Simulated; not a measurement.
# YIr2Si2 (I4/mmm): equation of state

The task here is to estimate one member of a computed series from the others.

The COD entry's cell or inner coordinates are ideal or old and differ from later refinements, so a difference from it is no clean test against experiment.

Computed with an electronic-structure code (DFT r²SCAN, scalar-relativistic, plane waves, PAW, unless a step's input says otherwise).

### The structure to begin with

It takes space group I4/mmm (No. 139, tetragonal). Conventional cell: a = 4.064 Å, b = 4.064 Å, c = 9.925 Å, α = 90.00°, β = 90.00°, γ = 90.00°. Y (site symmetry 4/mmm) has 8 Si at 3.12 Å and 8 Ir at 3.21 Å as nearest neighbours. Around Si (site symmetry 4mm) lie 4 Ir at 2.39 Å and 1 Si at 2.43 Å and 4 Y at 3.12 Å. Ir (site symmetry -4m2) has 4 Si at 2.39 Å as nearest neighbours.

As a file:

```cif
data_structure
_symmetry_space_group_name_H-M 'I4/mmm'
_symmetry_Int_Tables_number 139
_cell_length_a 4.0643
_cell_length_b 4.0643
_cell_length_c 9.9248
_cell_angle_alpha 90.000
_cell_angle_beta 90.000
_cell_angle_gamma 90.000
_cell_volume 163.94
loop_
_atom_site_label
_atom_site_type_symbol
_atom_site_symmetry_multiplicity
_atom_site_Wyckoff_symbol
_atom_site_fract_x
_atom_site_fract_y
_atom_site_fract_z
_atom_site_occupancy
Y1 Y 2 a 0.00000 0.00000 0.00000 1
Si1 Si 4 e 0.00000 0.00000 0.37765 1
Ir1 Ir 4 d 0.00000 0.50000 0.25000 1
```

This cell comes from an earlier session at r²SCAN: 16.394 Å³/atom at -0.01 GPa, on a 14×14×14 mesh.

Volume factors to run: 0.980, 1.020, 0.960, 1.040.

Set-up of the first run:

input.yaml

```yaml
crystal:
  lattice:
    - [-2.018505188, 2.018505188, 4.9290991023]
    - [2.018505188, -2.018505188, 4.9290991023]
    - [2.018505188, 2.018505188, -4.9290991023]
  atoms:
    - { symbol: "Y", position: [0.0, 0.0, 0.0] }
    - { symbol: Si, position: [0.3776475698, 0.3776475698, 0.0] }
    - { symbol: Si, position: [0.6223524302, 0.6223524302, 0.0] }
    - { symbol: Ir, position: [0.75, 0.25, 0.5] }
    - { symbol: Ir, position: [0.25, 0.75, 0.5] }
basis:
  ecutwfc: 500
  ecutrho_ratio: 4
kpoints:
  mp_grid: { grid: [14, 14, 14] }
hamiltonian:
  xc: r2scan
scf:
  occupations: { method: gaussian, width: 0.05 }
output:
  forces: true
  stress: true
  eigenvalues: true
relax:
  f_tol: 0.01
  max_steps: 40
  cell: { stress_tol: 0.1, fix: [volume] }
```

Launch:

```console
dft run input.yaml --threads 4 --pin off --max-ram 10240MiB --backend cpu --events-out ev --progress --plain --runs-dir out
```

Among the steps run: At 0.980 of the relaxed volume; Scaling the volume by 1.020; At 0.960 of the relaxed volume; Volume × 1.040.

One table of the session follows, with a row left open; its other results are not shown here.

It belongs to the step «The fit». 

| volume (Å³/atom) | energy (meV/atom) | pressure (GPa) |
| --- | --- | --- |
| 15.738 | 16.50 | 8.40 |
| 16.066 | 3.96 | 3.96 |
| 16.394 | 0.00 | -0.01 |
| 16.722 | ? | ? |
| 17.050 | 14.08 | -6.62 |

Estimate the missing values for volume (Å³/atom) = 16.722.

Worked estimate for «energy (meV/atom)». A straight line through the neighbours (16.394, 0.00) and (17.050, 14.08) gives 0.00 + (14.08 − 0.00) × (16.722 − 16.394) / (17.050 − 16.394) = 7.04; a parabola fitted to 3 rows on both sides gives 3.37.

As computed: energy (meV/atom): 3.66; pressure (GPa): -3.52. In «energy (meV/atom)» the line misses by +3.38 and the parabola by -0.29.

Wall-clock times with 5 atoms in the input, where recorded: r2SCAN fixed-volume relaxation (4 runs), 97 s to 1.8 min each; r2SCAN single point, 1.9 min. They ran on 4 threads of Arm Neoverse V1. The times give a sense of scale, and aren't a controlled comparison. The hosts were shared, so the times are rough. The program was a development build.
